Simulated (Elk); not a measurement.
Magneto-optics of EuGe2 (P-3m1)

```
Eu Ge
1.0
     4.35825    0.00000    0.00000
    -2.17913    3.77436    0.00000
     0.00000    0.00000    4.29063
Eu Ge
1 2
Cartesian
  0.0000 0.0000 0.0000
  2.1791 1.2581 2.2128
  0.0000 2.5162 2.0778
```

Geometry: a structure from the Materials Project; nothing is relaxed.

Functional, mesh and filling: LDA, 7×7×6 k mesh, Fermi–Dirac smearing of 0.03 eV. Elk is version 11.2.3 with local patches, all-electron APW+lo. Site moments are integrated in spheres about the atoms. Seed fields start moments on Eu1↑.

Spin–orbit coupling is on, with moments along z. The ground state is converged again, to looser thresholds, on a 10×10×9 mesh, where the moments are read and the optical conductivity of independent particles is summed with a Lorentzian width of 0.4 eV and a Drude term of the same width. θ + iε = −σxy/(σxx √(1 + 4πiσxx/ω)) for light along z, polarised along x, and the spin magnetisation along +z, which has the majority spins' angular momentum along −z.

```json
{"ħω (eV)": "0.30", "rotation θ (°)": "-0.038", "ellipticity ε (°)": "+0.036", "Re σxx (10¹⁵ s⁻¹)": "7.92", "ω Im σxy (10³⁰ s⁻²)": "+0.024"}
{"ħω (eV)": "0.60", "rotation θ (°)": "-0.068", "ellipticity ε (°)": "+0.028", "Re σxx (10¹⁵ s⁻¹)": "6.40", "ω Im σxy (10³⁰ s⁻²)": "+0.058"}
{"ħω (eV)": "0.90", "rotation θ (°)": "-0.092", "ellipticity ε (°)": "+0.014", "Re σxx (10¹⁵ s⁻¹)": "6.14", "ω Im σxy (10³⁰ s⁻²)": "+0.093"}
{"ħω (eV)": "1.20", "rotation θ (°)": "-0.096", "ellipticity ε (°)": "-0.032", "Re σxx (10¹⁵ s⁻¹)": "6.08", "ω Im σxy (10³⁰ s⁻²)": "+0.134"}
{"ħω (eV)": "1.50", "rotation θ (°)": "-0.049", "ellipticity ε (°)": "-0.074", "Re σxx (10¹⁵ s⁻¹)": "5.88", "ω Im σxy (10³⁰ s⁻²)": "+0.101"}
{"ħω (eV)": "1.80", "rotation θ (°)": "+0.029", "ellipticity ε (°)": "-0.040", "Re σxx (10¹⁵ s⁻¹)": "5.96", "ω Im σxy (10³⁰ s⁻²)": "-0.026"}
{"ħω (eV)": "2.10", "rotation θ (°)": "+0.032", "ellipticity ε (°)": "+0.057", "Re σxx (10¹⁵ s⁻¹)": "5.67", "ω Im σxy (10³⁰ s⁻²)": "-0.070"}
{"ħω (eV)": "2.39", "rotation θ (°)": "-0.053", "ellipticity ε (°)": "+0.081", "Re σxx (10¹⁵ s⁻¹)": "5.21", "ω Im σxy (10³⁰ s⁻²)": "+0.072"}
{"ħω (eV)": "2.69", "rotation θ (°)": "-0.073", "ellipticity ε (°)": "+0.049", "Re σxx (10¹⁵ s⁻¹)": "4.91", "ω Im σxy (10³⁰ s⁻²)": "+0.109"}
{"ħω (eV)": "2.99", "rotation θ (°)": "-0.085", "ellipticity ε (°)": "+0.047", "Re σxx (10¹⁵ s⁻¹)": "4.83", "ω Im σxy (10³⁰ s⁻²)": "+0.127"}
{"ħω (eV)": "3.29", "rotation θ (°)": "-0.094", "ellipticity ε (°)": "+0.034", "Re σxx (10¹⁵ s⁻¹)": "4.84", "ω Im σxy (10³⁰ s⁻²)": "+0.152"}
{"ħω (eV)": "3.59", "rotation θ (°)": "-0.110", "ellipticity ε (°)": "+0.026", "Re σxx (10¹⁵ s⁻¹)": "4.89", "ω Im σxy (10³⁰ s⁻²)": "+0.195"}
{"ħω (eV)": "3.89", "rotation θ (°)": "-0.123", "ellipticity ε (°)": "0.000", "Re σxx (10¹⁵ s⁻¹)": "4.86", "ω Im σxy (10³⁰ s⁻²)": "+0.239"}
{"ħω (eV)": "4.19", "rotation θ (°)": "-0.104", "ellipticity ε (°)": "-0.036", "Re σxx (10¹⁵ s⁻¹)": "4.70", "ω Im σxy (10³⁰ s⁻²)": "+0.205"}
{"ħω (eV)": "4.49", "rotation θ (°)": "-0.063", "ellipticity ε (°)": "-0.032", "Re σxx (10¹⁵ s⁻¹)": "4.61", "ω Im σxy (10³⁰ s⁻²)": "+0.126"}
{"ħω (eV)": "4.79", "rotation θ (°)": "-0.034", "ellipticity ε (°)": "+0.008", "Re σxx (10¹⁵ s⁻¹)": "4.50", "ω Im σxy (10³⁰ s⁻²)": "+0.075"}
{"ħω (eV)": "5.09", "rotation θ (°)": "-0.103", "ellipticity ε (°)": "+0.083", "Re σxx (10¹⁵ s⁻¹)": "4.18", "ω Im σxy (10³⁰ s⁻²)": "+0.263"}
{"ħω (eV)": "5.39", "rotation θ (°)": "-0.186", "ellipticity ε (°)": "-0.002", "Re σxx (10¹⁵ s⁻¹)": "3.80", "ω Im σxy (10³⁰ s⁻²)": "+0.369"}
{"ħω (eV)": "5.69", "rotation θ (°)": "-0.138", "ellipticity ε (°)": "-0.070", "Re σxx (10¹⁵ s⁻¹)": "3.47", "ω Im σxy (10³⁰ s⁻²)": "+0.200"}
{"ħω (eV)": "5.99", "rotation θ (°)": "-0.092", "ellipticity ε (°)": "-0.069", "Re σxx (10¹⁵ s⁻¹)": "3.20", "ω Im σxy (10³⁰ s⁻²)": "+0.101"}
{"ħω (eV)": "6.29", "rotation θ (°)": "-0.091", "ellipticity ε (°)": "-0.027", "Re σxx (10¹⁵ s⁻¹)": "3.04", "ω Im σxy (10³⁰ s⁻²)": "+0.127"}
{"ħω (eV)": "6.59", "rotation θ (°)": "-0.117", "ellipticity ε (°)": "-0.042", "Re σxx (10¹⁵ s⁻¹)": "2.92", "ω Im σxy (10³⁰ s⁻²)": "+0.153"}
{"ħω (eV)": "6.88", "rotation θ (°)": "-0.136", "ellipticity ε (°)": "-0.070", "Re σxx (10¹⁵ s⁻¹)": "2.74", "ω Im σxy (10³⁰ s⁻²)": "+0.143"}
```

Q: What spin and orbital moments go with this spectrum?

A: Site moments (μB): Eu1 6.64, Ge2 -0.02, Ge3 -0.02. Cell moment 6.81 μB. Orbital moments in the spheres (μB, signed like the spin moments): Eu1 -0.247, Ge2 +0.001, Ge3 +0.001.

Elk makes no search for lower states. An unnamed-code run of the same cell ends with similar spin moments, but no second code checked the orbital moments or the optical spectrum, which moves with the basis, the empty states and the mesh. Without U a semilocal functional puts the f levels too near the Fermi level, which can change moments and the order of magnetic states; site and cell moments are spin moments. With open f shells a run can end in a state that isn't the lowest. Elk adds the coupling by second variation, which makes splittings of heavy p states low. None of this fixes the real material's magnetic order: only patterns that fit the cell were computed, at zero temperature, with a functional that can overstate moments.

Run time: the Elk run behind this (3 atoms in its input) took 7.2 min of wall time on 2 threads of Arm Neoverse V1. Command: `OMP_NUM_THREADS=2 elk`. The host was shared, so the time is rough.
